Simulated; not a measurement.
input.yaml

```yaml
crystal:
  lattice:
    - [0.0, 3.7333709928, 3.7333709928]
    - [3.7333709928, 0.0, 3.7333709928]
    - [3.7333709928, 3.7333709928, 0.0]
  atoms:
    - { symbol: Na, position: [0.0, 0.0, 0.0] }
    - { symbol: Na, position: [0.25, 0.25, 0.25] }
    - { symbol: In, position: [0.5, 0.5, 0.5] }
    - { symbol: In, position: [0.75, 0.75, 0.75] }
basis:
  ecutwfc: 420
kpoints:
  mp_grid: { grid: [10, 10, 10] }
  band_path:
    path:
      - [[0.0, 0.0, 0.0], [0.5, 0.0, 0.5], [0.625, 0.25, 0.625]]
      - [[0.375, 0.375, 0.75], [0.0, 0.0, 0.0], [0.5, 0.5, 0.5], [0.5, 0.25, 0.75], [0.5, 0.0, 0.5]]
    npoints: 14
hamiltonian:
  xc: pbe
scf:
  occupations: { method: gaussian, width: 0.1 }
  n_extra_bands: 10
output:
  forces: true
  stress: true
  eigenvalues: true
  populations: true
  dos: { projected: true, de: 0.02, nscf_kmesh: { grid: [15, 15, 15] } }
  bader: true
  write_density: true
  write_potential: true
  elf: true
  volumetric_format: npy
```

Launched with
```bash
dft run input.yaml --threads 1 --pin off --max-ram 2560MiB --backend cpu --events-out ev --progress --plain --runs-dir out
```

Theory: DFT PBE, scalar-relativistic, plane waves, PAW.

Part of what the program printed, abridged:

```
scf.n_extra_bands = 10 over 22 filled bands (N_el = 44.0): the run solves 32 bands
Pseudopotentials: kind: paw
Pseudopotential: Na, paw, valence charge 9, recommended cutoff 420 eV (normal)
Pseudopotential: In, paw, valence charge 13, recommended cutoff 420 eV (normal)
Functional definition: PBE
Crystal: 4 atoms, lattice volume = 104.072 Å³
Basis set: ecut = 420 eV, 2085 PW (Γ), exchange–correlation on 72×72×72 points (8 copies of the dense FFT grid, shifted against one another)
Bands: 32, of which v1, the nominal top of the filled ones, is band 22 counted from 1 (21 counted from 0)
Symmetry: 48 space group operations
Space group: Fd-3m (ITA 227), of the structure as read, at distance tolerance 4.7e-5 Å
k-points: 47 of 1000
Initial density: superposition of atomic densities (neutral atoms: chi_scale 0, normalization atom), corrected by the library's trained network
Initial wavefunctions: pseudopotential atomic-orbital guess
Functional: x = pbe(κ = 0.804, μ = 0.21951497), c = pbe(β = 0.06672455)
SCF iter   1: F=—  HF=-14169.154314 eV  |F-HF|=—  |Δ(HF+E_count)|=         —  Δρ=9.83e-4  dr2=1.39e-3  ethr=1.77e-3  ⟨swp⟩=7.1  Hψ=6922  notcnv=0  defer=45
SCF iter   2: F=—  HF=-14169.152137 eV  |F-HF|=—  |Δ(HF+E_count)|=   2.18e-3  Δρ=7.92e-4  dr2=8.06e-4  ethr=3.15e-6  ⟨swp⟩=2.1  Hψ=2868  notcnv=0  defer=69
SCF iter   3: F=—  HF=-14169.152166 eV  |F-HF|=—  |Δ(HF+E_count)|=   2.94e-5  Δρ=4.11e-4  dr2=3.47e-4  ethr=1.83e-6  ⟨swp⟩=1.0  Hψ=1359  notcnv=0  defer=69
SCF iter   4: F=—  HF=-14169.152117 eV  |F-HF|=—  |Δ(HF+E_count)|=   4.95e-5  Δρ=1.39e-4  dr2=3.44e-5  ethr=7.89e-7  ⟨swp⟩=2.0  Hψ=1510  notcnv=0  defer=69
SCF iter   5: F=—  HF=-14169.152123 eV  |F-HF|=—  |Δ(HF+E_count)|=   6.56e-6  Δρ=5.30e-5  dr2=3.94e-6  ethr=7.82e-8  ⟨swp⟩=3.0  Hψ=2401  notcnv=0  defer=69
SCF iter   6: F=—  HF=-14169.152122 eV  |F-HF|=—  |Δ(HF+E_count)|=   1.86e-6  Δρ=2.18e-5  dr2=4.51e-7  ethr=8.96e-9  ⟨swp⟩=2.0  Hψ=2397  notcnv=0  defer=69
SCF iter   7: F=-14169.152122 eV  HF=-14169.152122 eV  |F-HF|=5.28e-9  |Δ(HF+E_count)|=   1.07e-9  Δρ=4.87e-6  dr2=1.65e-8  ethr=2.27e-10  ⟨swp⟩=12.9  Hψ=10176  notcnv=0
SCF 1 converged in 7 iterations: F = -14169.152122 eV  dr2 = 1.65e-8
SCF converged after 7 iterations
Free energy (F): -14169.152122 eV
Harris-Foulkes:  -14169.152122 eV  (|F-HF|=5.28e-9)
Internal energy: -14169.147786 eV  (E = F + TS)
E sigma→0 (E₀):  -14169.149954 eV
Entropy (-TS):   -0.004336 eV (-1.084 meV/atom)
Fermi energy:    6.930442 eV
--- Per-component energies (eV) ---
  E_band       = -524.677346
  E_kinetic    = 725.061212
  E_local      = -4896.157589  (includes V_loc(G=0)·N_el)
  E_nonlocal   = 961.952135
  E_hartree    = 1832.071366
  E_xc         = -509.249371
  E_vxc        = -299.455090  (∫ρ·V_xc dr)
  E_paw        = -8832.055980  (= ΣΔE_a)
  E_vpaw       = -680.223326  (= ΣTr[D̂ρ^β])
  E_aug_tail   = 0.000003  (compensation charges beyond the density's cutoff)
  E_ewald      = -3450.769562
  E_smearing   = -0.004336  (= −TS)
--- Forces (eV/Å), atoms counted from 1 ---
  atom   1  Na     0.00000000     0.00000000     0.00000000
  atom   2  Na     0.00000000     0.00000000     0.00000000
  atom   3  In     0.00000000     0.00000000     0.00000000
  atom   4  In     0.00000000     0.00000000     0.00000000
--- Stress (GPa, compression-positive) ---
       -0.003693       0.000000       0.000000
        0.000000      -0.003693       0.000000
        0.000000       0.000000      -0.003693
  P = ⅓ Tr σ = -0.0037 GPa (-0.037 kbar)
--- Band table (eV; the first three rows and the last of 47) ---
  k-point 0: bands = ["-46.0960", "-46.0871", "-18.0365", "-18.0365", "-18.0365", "-17.9973", "-17.9973", "-17.9973", "-7.7319", "-7.7319", "-7.7319", "-7.7076", "-7.7076", "-7.5271", "-7.5271", "-7.5271", "-7.5111", "-7.5111", "-0.8974", "6.0393", "7.5281", "7.5281", "7.5281", "8.3364", "8.3364", "8.3364", "9.7427", "11.7422", "11.7422", "11.7422", "12.1513", "12.1513"]
  k-point 1: bands = ["-46.0958", "-46.0872", "-18.0370", "-18.0370", "-18.0365", "-17.9974", "-17.9968", "-17.9968", "-7.7377", "-7.7377", "-7.7309", "-7.7000", "-7.7000", "-7.5334", "-7.5334", "-7.5285", "-7.5058", "-7.5058", "-0.8212", "5.5040", "7.2511", "7.3001", "7.3001", "8.6059", "8.6059", "8.8035", "10.3194", "11.2174", "11.2174", "11.6436", "12.9312", "12.9312"]
  k-point 2: bands = ["-46.0954", "-46.0877", "-18.0382", "-18.0382", "-18.0366", "-17.9978", "-17.9956", "-17.9956", "-7.7458", "-7.7458", "-7.7284", "-7.6873", "-7.6873", "-7.5429", "-7.5429", "-7.5323", "-7.4985", "-7.4985", "-0.5967", "4.4752", "6.8760", "6.9600", "6.9600", "8.9587", "8.9587", "9.6617", "10.9129", "10.9483", "10.9483", "12.1140", "14.0721", "14.0721"]
  k-point 46: bands = ["-46.0915", "-46.0915", "-18.0461", "-18.0461", "-18.0174", "-18.0174", "-17.9884", "-17.9884", "-7.7749", "-7.7749", "-7.6613", "-7.6613", "-7.6125", "-7.6125", "-7.5823", "-7.5823", "-7.4687", "-7.4687", "1.5437", "1.5437", "4.6205", "4.6205", "8.5699", "8.5699", "10.1337", "10.1337", "13.6892", "13.6892", "13.9022", "13.9022", "15.3922", "15.3922"]
--- Löwdin populations: 4 sites ---
  site symbol q [e]
     0     Na      8.3224
     1     Na      8.3224
     2     In     13.6501
     3     In     13.6501
  spilling = 0.001250 (of n_electrons = 44.000000)
--- Bader charges: 4 sites ---
  site symbol charge [e]  shift [e]
     0     Na      0.7395     0.0000
     1     Na      0.7395     0.0000
     2     In     -0.7395     0.0000
     3     In     -0.7395     0.0000
  estimated error of the sums over rays = 1.5e-4 e
```

Self-consistency was reached.

Time: 51 s on 1 thread of Intel(R) Xeon(R) Platinum 8488C (Sapphire Rapids) (shared host), peak memory 0.58 GiB.